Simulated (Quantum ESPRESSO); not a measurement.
The system is PbO (Litharge).

```
Pb O
1.0
     3.99000    0.00000    0.00000
     0.00000    3.99000    0.00000
     0.00000    0.00000    5.01000
Pb O
2 2
Direct
  0.50000 0.00000 0.76000
  0.00000 0.50000 0.24000
  0.50000 0.50000 0.00000
  0.00000 0.00000 0.00000
```

Base run:

| Property | Result |
| --- | --- |
| Program | Quantum ESPRESSO 7.5 |
| Functional | WC |
| Potentials or basis | GBRV 1.5 PBE |
| Cutoff | 612 eV |
| Density cutoff | 4898 eV |
| k mesh | 6 × 6 × 4, shifted |
| Occupations | fermi-dirac, width 0.05 eV |
| Spin | no spin polarisation |

Its results: pressure -1.0 GPa; largest force 0.298 eV/Å; electronic dielectric tensor (diagonal) 6.99, 6.99, 6.39.

Problem. The run is repeated on the same cell with these changes: functional from WC to BLYP. What comes out?

Solution. Pressure 6.5 GPa; largest force 0.236 eV/Å; electronic dielectric tensor (diagonal) 6.58, 6.58, 5.96.

BLYP binds less tightly than WC, so the same cell stands under more pressure.

Caveats: the potentials were made for another functional, which shifts forces and pressure; the cell is more than 3 GPa from zero pressure, which shifts response properties (some runs).

Not every run made on this cell is shown here.

Of two timed runs behind this (inputs of 4 atoms), the shorter needed 9.4 min of wall time and the longer 10 min, on one thread of Intel Xeon at 2.5 GHz (Skylake/Cascade Lake). The hosts were shared with other jobs.
